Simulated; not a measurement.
# Trial structures of SnI2

SnI2 was placed in 9 structures, taken from a database of computed structures, borrowed from other compounds or built from prototypes, and relaxed with PBEsol and then r2SCAN+rVV10 in a PAW code, symmetry kept. Energies are static, from a final single point; gaps are the least over its mesh and special points. Computed values for non-magnetic cells; some structures come from databases, others from prototypes and may be hypothetical.

| start | ends in | volume (Å³/atom) | energy, r2SCAN+rVV10 (meV/atom) | gap, r2SCAN+rVV10 (eV) | shaken (PBEsol) |
| --- | --- | --- | --- | --- | --- |
| CaF2 type (No. 225) | Fm-3m | 38.97 | 148 | 1.72 | distorts, same energy |
| rutile | P4_2/mnm | 43.17 | 48 | 1.15 | undecided on its mesh |
| TiO2 type (No. 15) | I4_1/amd | 41.32 | 36 | 1.30 | returns (6 atoms) |
| database cell C2/m (9 atoms) | C2/m | 38.35 | 0 | 1.89 | not tested |
| anatase | I4_1/amd | 41.14 | 36 | 1.28 | returns (6 atoms) |
| 2H-MoS2 type | P6_3/mmc | 40.14 | 85 | 1.50 | returns (6 atoms) |
| MgF2 type (No. 58) | Pnnm | 41.64 | 35 | 1.33 | returns (6 atoms) |
| fluorite | Fm-3m | 38.97 | 148 | 1.72 | returns (6 atoms) |
| 3R-MoS2 type | R3m | 39.84 | 83 | 1.77 | returns (6 atoms) |

Energies count from the lowest cell; the last column tells what a randomly displaced small cell does when relaxed without symmetry, which tests only the distortions that fit it.

Of the symmetric cells the lowest is the one started from database cell C2/m (9 atoms), which ends in C2/m (No. 12), 35 meV an atom below the next (MgF2 type (No. 58)). Other structures, not tried here, could lie lower.

The start from TiO2 type (No. 15) relaxes into the same structure as anatase. The start from fluorite relaxes into the same structure as CaF2 type (No. 225).

The cells in order of energy (the first three):
- database cell C2/m (9 atoms): C2/m, 38.35 Å³ an atom. Sn has 6 I at 3.15–3.19 Å; Sn has 7 I at 3.02–3.72 Å; I has 3 Sn at 3.16–3.19 Å; I has 3 Sn at 3.02–3.24 Å; I has 4 Sn at 3.15–3.72 Å.
- MgF2 type (No. 58): Pnnm, 41.64 Å³ an atom. Sn has 6 I at 3.16–3.17 Å; I has 3 Sn at 3.16–3.17 Å.
- anatase: I4_1/amd, 41.14 Å³ an atom. Sn has 6 I at 3.14–3.16 Å; I has 3 Sn at 3.14–3.16 Å.

The lowest symmetric cell:
```
CELL_PARAMETERS angstrom
4.44762 -0.00082 0.00583
-2.22297 7.10900 -0.02517
-0.01738 -0.37894 10.91769
ATOMIC_POSITIONS crystal
Sn 0.00000 0.00000 0.00000
Sn 0.26625 0.53360 0.30798
Sn 0.73375 0.46640 0.69202
I 0.07897 0.15762 0.73085
I 0.92103 0.84238 0.26915
I 0.36057 0.72103 0.56093
I 0.63943 0.27897 0.43907
I 0.35264 0.70543 0.92242
I 0.64736 0.29457 0.07758
```

No spin-orbit coupling is included; it can move band edges with weight on the heavy atoms by tenths of an eV.

Wall-clock times with 3 to 9 atoms in the input: r2SCAN+rVV10 single point (9 runs), 7.5 s to 2.6 min each; PBEsol relaxation (17 runs), 5.3 s to 3.4 min each; r2SCAN+rVV10 relaxation (9 runs), 16 s to 5.3 min each. They ran on 2 to 4 threads of various AMD EPYC, Arm Neoverse and Intel Xeon processors. Launch command of the longest: `dft run input.yaml --threads 2 --pin off --max-ram 2211MiB --backend cpu --events-out ev --progress --plain --runs-dir out`. Each time covers all that its run computed. The hosts were shared, and the program was a development build.
